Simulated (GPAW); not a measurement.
## ScBi in GPAW: convergence with plane-wave cutoff (eV)

The system is ScBi.

```xyz
2
Lattice="0.0000 3.0121 3.0121 3.0121 0.0000 3.0121 3.0121 3.0121 0.0000" Properties=species:S:1:pos:R:3 pbc="T T T"
Bi    0.0000    0.0000    0.0000
Sc    3.0121    3.0121    3.0121
```

The cell comes from a database or a generator and needn't be the stable form of this composition.

* Program: GPAW 26.7.0
* Task: convergence study
* Functional: LDA
* Potentials or basis: the program's PAW data sets (release 1.2.1) made for this functional
* Cutoff: 200 eV
* Basis: pw
* k mesh: 8 × 8 × 8
* Occupations: fermi-dirac, width 0.05 eV
* Spin: no spin polarisation

These are the settings of the first run; the series varies plane-wave cutoff (eV), with any setting tied to it.

Hardware: 1 thread of Intel(R) Xeon(R) Platinum 8488C (Sapphire Rapids), on a shared host.

Task: The values tried are 200, 250, 300, 350, 400, 500, 600, 800, 1000, loosest first. From which on does the energy stay within 1 meV/atom of the tightest run that finished?

Result: From 800 on.

| plane-wave cutoff (eV) | energy less the tightest run, at zero smearing (meV/atom) | pressure (GPa) | SCF cycles | CPU time (s) | peak memory (GiB) |
| --- | --- | --- | --- | --- | --- |
| 200 | 1099.34 | -10.29 | 9 | 5.8 | 0.13 |
| 250 | 684.86 | -13.30 | 9 | 7.3 | 0.14 |
| 300 | 308.88 | -11.50 | 10 | 12 | 0.14 |
| 350 | 105.19 | -7.93 | 10 | 9.6 | 0.15 |
| 400 | 30.49 | -5.76 | 10 | 10 | 0.15 |
| 500 | 3.83 | -4.63 | 10 | 18 | 0.17 |
| 600 | 1.59 | -4.57 | 10 | 18 | 0.18 |
| 800 | 0.09 | -4.54 | 10 | 28 | 0.21 |
| 1000 | 0.00 | -4.54 | 10 | 34 | 0.24 |

Against the tightest run, the pressure stays within 0.1 GPa from 500 on. The tightest run that finished is the yardstick and may itself not be fully converged.
